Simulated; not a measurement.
The following input was run with an electronic-structure code.

```yaml
crystal:
  lattice:
    - [0.0, 2.3943661931, 2.3943661931]
    - [2.3943661931, 0.0, 2.3943661931]
    - [2.3943661931, 2.3943661931, 0.0]
  atoms:
    - { symbol: Rh, position: [0.0, 0.0, 0.0] }
    - { symbol: O, position: [0.25, 0.25, 0.25] }
    - { symbol: O, position: [0.75, 0.75, 0.75] }
basis:
  ecutwfc: 420
kpoints:
  mp_grid: { grid: [16, 16, 16] }
hamiltonian:
  xc: pbesol
scf:
  occupations: { method: gaussian, width: 0.1 }
output:
  forces: true
  stress: true
  eigenvalues: true
```

It can be run as
```bash
dft run input.yaml --threads 1 --pin off --backend cpu --events-out ev --progress --plain --runs-dir out  # memory cap (--max-ram) not shown
```

Computed with DFT PBEsol, scalar-relativistic, plane waves, PAW.

Abridged output (iterations and final results):

```
SCF iter   1: F=—  HF=-7457.105586 eV  |F-HF|=—  |Δ(HF+E_count)|=         —  Δρ=2.25e-2  dr2=1.15e-1  ethr=1.77e-3  ⟨swp⟩=5.4  Hψ=12449  notcnv=0
SCF iter   2: F=—  HF=-7457.087962 eV  |F-HF|=—  |Δ(HF+E_count)|=   1.76e-2  Δρ=8.19e-3  dr2=9.43e-3  ethr=3.96e-4  ⟨swp⟩=2.4  Hψ=5705  notcnv=0  defer=46
SCF iter   3: F=—  HF=-7457.084629 eV  |F-HF|=—  |Δ(HF+E_count)|=   3.33e-3  Δρ=1.97e-3  dr2=5.77e-4  ethr=3.25e-5  ⟨swp⟩=2.0  Hψ=5099  notcnv=0  defer=46
SCF iter   4: F=—  HF=-7457.084477 eV  |F-HF|=—  |Δ(HF+E_count)|=   1.52e-4  Δρ=3.65e-4  dr2=2.73e-5  ethr=1.99e-6  ⟨swp⟩=2.5  Hψ=4750  notcnv=0  defer=46
SCF iter   5: F=—  HF=-7457.084475 eV  |F-HF|=—  |Δ(HF+E_count)|=   1.78e-6  Δρ=3.05e-5  dr2=1.52e-7  ethr=9.40e-8  ⟨swp⟩=2.2  Hψ=4063  notcnv=0  defer=46
SCF iter   6: F=-7457.084475 eV  HF=-7457.084475 eV  |F-HF|=1.99e-10  |Δ(HF+E_count)|=   6.68e-8  Δρ=1.95e-6  dr2=6.69e-10  ethr=3.45e-10  ⟨swp⟩=6.0  Hψ=11154  notcnv=0
SCF 1 converged in 6 iterations: F = -7457.084475 eV  dr2 = 6.69e-10
SCF converged after 6 iterations
Free energy (F): -7457.084475 eV
Harris-Foulkes:  -7457.084475 eV  (|F-HF|=1.99e-10)
Internal energy: -7457.077420 eV  (E = F + TS)
E sigma→0 (E₀):  -7457.080947 eV
Entropy (-TS):   -0.007056 eV (-2.352 meV/atom)
Fermi energy:    15.831507 eV
--- Per-component energies (eV) ---
  E_band       = -144.033401
  E_kinetic    = 920.316930
  E_local      = -2367.427280  (includes V_loc(G=0)·N_el)
  E_nonlocal   = 452.720542
  E_hartree    = 827.081996
  E_xc         = -365.281312
  E_vxc        = -463.666403  (∫ρ·V_xc dr)
  E_paw        = -3826.464913  (= ΣΔE_a)
  E_vpaw       = -340.147067  (= ΣTr[D̂ρ^β])
  E_aug_tail   = 0.005705  (compensation charges beyond the density's cutoff)
  E_ewald      = -3098.375863
  E_core_change = 0.346776  (= ΣΔE_core)
  E_smearing   = -0.007056  (= −TS)
--- Forces (eV/Å), atoms counted from 1 ---
  atom   1  Rh     0.00000000     0.00000000     0.00000000
  atom   2  O      0.00000000     0.00000000     0.00000000
  atom   3  O      0.00000000     0.00000000     0.00000000
--- Stress (GPa, compression-positive) ---
       11.137726       0.000000       0.000000
        0.000000      11.137726       0.000000
        0.000000       0.000000      11.137726
  P = ⅓ Tr σ = 11.1377 GPa (111.377 kbar)
--- Band table (eV; the first three rows and the last of 145) ---
  k-point 0: bands = ["-64.0223", "-31.8874", "-31.8874", "-31.8874", "-5.7074", "-1.6362", "7.1051", "7.1051", "7.1051", "12.9017", "12.9017", "13.2023", "13.2023", "13.2023", "18.4238", "18.4238", "18.4238", "21.5352", "28.2069"]
  k-point 1: bands = ["-64.0221", "-31.8907", "-31.8878", "-31.8878", "-5.6615", "-1.7037", "7.1437", "7.1437", "7.2379", "12.5841", "12.5841", "13.0711", "13.4957", "13.4957", "18.2830", "18.3767", "18.3767", "21.6938", "28.1061"]
  k-point 2: bands = ["-64.0215", "-31.9002", "-31.8892", "-31.8892", "-5.5278", "-1.8897", "7.2551", "7.2551", "7.6133", "12.1735", "12.1735", "12.7167", "13.8247", "13.8247", "17.8747", "18.2552", "18.2552", "22.1477", "27.8564"]
  k-point 144: bands = ["-64.0150", "-31.9468", "-31.9468", "-31.9181", "-3.5622", "-3.5622", "7.4909", "7.7712", "10.1495", "10.1495", "10.7831", "13.7193", "13.8457", "14.4873", "15.7080", "15.7080", "17.4088", "26.4501", "28.3377"]
```

The calculation finished and met its thresholds.

Spin polarisation was left out, and a magnetic state may lie lower.

Run time: the PBEsol single point behind this (3 atoms in its input) took 2.7 s on one thread (processor not recorded). The program was a development build.
